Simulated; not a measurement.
The system is Sr3SnO.

```xyz
5
Lattice="5.1200 0.0000 0.0000 0.0000 5.1200 0.0000 0.0000 0.0000 5.1200" Properties=species:S:1:pos:R:3 pbc="T T T"
Sn    0.0000    0.0000    0.0000
Sr    2.5600    2.5600    0.0000
Sr    2.5600    0.0000    2.5600
Sr    0.0000    2.5600    2.5600
O     2.5600    2.5600    2.5600
```

```yaml
Program: an electronic-structure code
Task: relaxation of cell and atoms
Functional: BLYP
Potentials_or_basis: built-in PAW
Cutoff: "420 eV (not typed: the program's choice for these potentials)"
k_mesh: 5 × 5 × 5
Occupations: fermi-dirac, width 0.05 eV
Spin: no spin polarisation
```

At the start: volume 26.84 Å³/atom.

Task: How do energy, volume and symmetry change on relaxing?

Result: It ends after 7 steps and the volume is 28.69 Å³/atom (+6.9 %); space group Pm-3m (No. 221, to 0.05 Å).

Step by step:
```csv
step,energy change (eV),largest force (eV/Å),volume (Å³)
1,0.0000,0.0000,134.22
2,-0.0478,0.0000,148.65
3,-0.0774,0.0000,143.69
4,-0.0781,0.0000,143.14
5,-0.0868,0.0000,143.14
6,-0.0867,0.0000,143.47
7,-0.0868,0.0000,143.47
```

Final structure:
```
Sn Sr O
1.0
     5.23499    0.00000    0.00000
     0.00000    5.23499    0.00000
     0.00000    0.00000    5.23499
Sn Sr O
1 3 1
Cartesian
  0.0000 0.0000 0.0000
  2.6175 2.6175 0.0000
  2.6175 0.0000 2.6175
  0.0000 2.6175 2.6175
  2.6175 2.6175 2.6175
```

Caveat: the plane-wave basis is chosen anew once the cell has moved, so the energies of steps on either side of that aren't comparable; the PAW data sets come from PBE, with cores solved anew for the run's functional, which leaves a small shift of forces and pressure.

Timing: the BLYP cell relaxation behind this (5 atoms in its input) needed 20 s (wall time) on 2 threads of Intel Xeon at 2.5 GHz (Skylake/Cascade Lake), with a peak memory of 0.43 GiB. Command: `dft run input.yaml --threads 2 --pin off --max-ram 5632MiB --backend cpu --events-out ev --progress --plain --runs-dir out`. The host was shared with other jobs. The program was a development build.
